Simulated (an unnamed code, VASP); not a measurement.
# One calculation of CsH, two programs

The input INCAR:

```
PREC = Accurate
ENCUT = 600
EDIFF = 1E-7
ISMEAR = 0
SIGMA = 0.02
LREAL = F
LASPH = T
NELM = 60
ALGO = Fast
ISIF = 3
LWAVE = F
LCHARG = F
GGA = PE
IVDW = 12
IBRION = 2
NSW = 70
EDIFFG = -0.005
```

File KPOINTS:

```
Automatic mesh
0
Gamma
  8 8 8
```

POSCAR

```
CsH
1.0
    0.0000000000      3.2165043114      3.2165043114
    3.2165043114      0.0000000000      3.2165043114
    3.2165043114      3.2165043114      0.0000000000
Cs H
1 1
Direct
    0.0000000000      0.0000000000      0.0000000000
    0.5000000000      0.5000000000      0.5000000000
```

Input for the unnamed code:

```yaml
crystal:
  lattice:
    - [0.0, 3.2165043114, 3.2165043114]
    - [3.2165043114, 0.0, 3.2165043114]
    - [3.2165043114, 3.2165043114, 0.0]
  atoms:
    - { symbol: Cs, position: [0.0, 0.0, 0.0] }
    - { symbol: H, position: [0.5, 0.5, 0.5] }
basis:
  ecutwfc: 420
kpoints:
  mp_grid: { grid: [8, 8, 8] }
hamiltonian:
  xc: pbe
  dispersion: d3bj
scf:
  occupations: { method: gaussian, width: 0.02 }
output:
  forces: true
  stress: true
  eigenvalues: true
relax:
  adjacent_minimum: "off"
  f_tol: 0.005
  max_steps: 50
  cell: { stress_tol: 0.05 }
```

Alike in both runs: task relaxation of cell and atoms; functional PBE; dispersion D3(BJ); k mesh 8 × 8 × 8; occupations gaussian, width 0.02 eV; no spin polarisation.

|  | VASP | unnamed code |
| --- | --- | --- |
| version | VASP 6.6.1 | unnamed code |
| potentials or method | VASP PAW PBE potentials, release 64 (Cs_sv, H) | scalar-relativistic, plane waves, PAW |
| plane-wave cutoff (eV) | 600 | 420 |
| valence electrons in the cell | 10 | 10 |

```tsv
	VASP	unnamed code	unnamed code less VASP
gap on the k mesh at the Fermi level, each at its own relaxed structure (eV)	2.29	2.30	+0.010
relaxed volume (Å³/atom)	31.70	31.49	-0.206
relaxed cell length with the largest relative difference (Å)	4.476	4.466	-0.0097
energy change over the relaxation (meV/atom)	-2	-3	-0.4
```

Caveats: spin-orbit coupling is left out, which moves the levels of the heavy elements. A k mesh can miss the band edges.

Cost of the runs:

|  | unnamed code | VASP |
| --- | --- | --- |
| wall time | 3.7 s | not given |
| run on | 1 thread | 1 core |
| processor | AMD EPYC 9R14 (Zen 4) | Intel Xeon 6975P-C (Granite Rapids) |
| launch command | `dft run input.yaml --threads 1 --pin off --max-ram 2560MiB --backend cpu --events-out ev --progress --plain --runs-dir out` | `mpirun -np 1 vasp_std > vasp.out` |

Each run was timed once on a shared host, so it is rough. The unnamed code's time covers its whole relaxation, of 4 steps. The unnamed code was a development build.
